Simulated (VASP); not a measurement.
BaSn5:

```
Ba Sn
1.0
     5.38735    0.00000    0.00000
    -2.69367    4.66558    0.00000
     0.00000    0.00000    7.31306
Ba Sn
1 5
Direct
  0.00000 0.00000 0.50000
  0.66667 0.33333 0.79599
  0.00000 0.00000 0.00000
  0.66667 0.33333 0.20401
  0.33333 0.66667 0.20401
  0.33333 0.66667 0.79599
```

The cell is a database's computed one.

```yaml
Program: VASP 6.6.1
Task: relaxation of cell and atoms
Functional: PBE
Potentials_or_basis: VASP PAW PBE potentials, release 64 (Ba_sv, Sn)
Cutoff: 300 eV
k_mesh: 5 × 5 × 3
Occupations: methfessel-paxton, width 0.1 eV
Spin: no spin polarisation
```

At the start: pressure 0.7 GPa; volume 30.64 Å³/atom.

Q: How do energy, volume and symmetry change on relaxing?

A: Over 8 steps the energy falls by 7.4 meV/atom and the volume is 30.51 Å³/atom (-0.4 %); space group P6/mmm (No. 191, to 0.05 Å).

The path:
```csv
step,energy change (eV),largest force (eV/Å),pressure (GPa),volume (Å³)
1,0.0000,0.2999,0.65,183.81
2,-0.0170,0.1508,-0.29,187.16
3,-0.0172,0.1331,-0.40,187.59
4,-0.0268,0.1024,-0.31,186.57
5,-0.0427,0.0086,-0.01,183.54
6,-0.0436,0.0180,0.09,182.65
7,-0.0440,0.0003,-0.07,183.23
8,-0.0442,0.0063,-0.02,183.03
```

Final structure:
```
Ba Sn
1.0
     5.43884    0.00000    0.00000
    -2.71942    4.71017    0.00000
     0.00000    0.00000    7.14470
Ba Sn
1 5
Direct
  0.00000 0.00000 0.50000
  0.66667 0.33333 0.78591
  0.00000 0.00000 0.00000
  0.66667 0.33333 0.21409
  0.33333 0.66667 0.21409
  0.33333 0.66667 0.78591
```

Time and hardware: the PBE cell relaxation behind this (6 atoms in its input) took 1.8 min of wall time on 2 MPI ranks of Intel Xeon Platinum 8259CL (Skylake/Cascade Lake). Launch command: `mpirun -np 2 vasp_std > vasp.out`. The host was shared, so the time is rough.
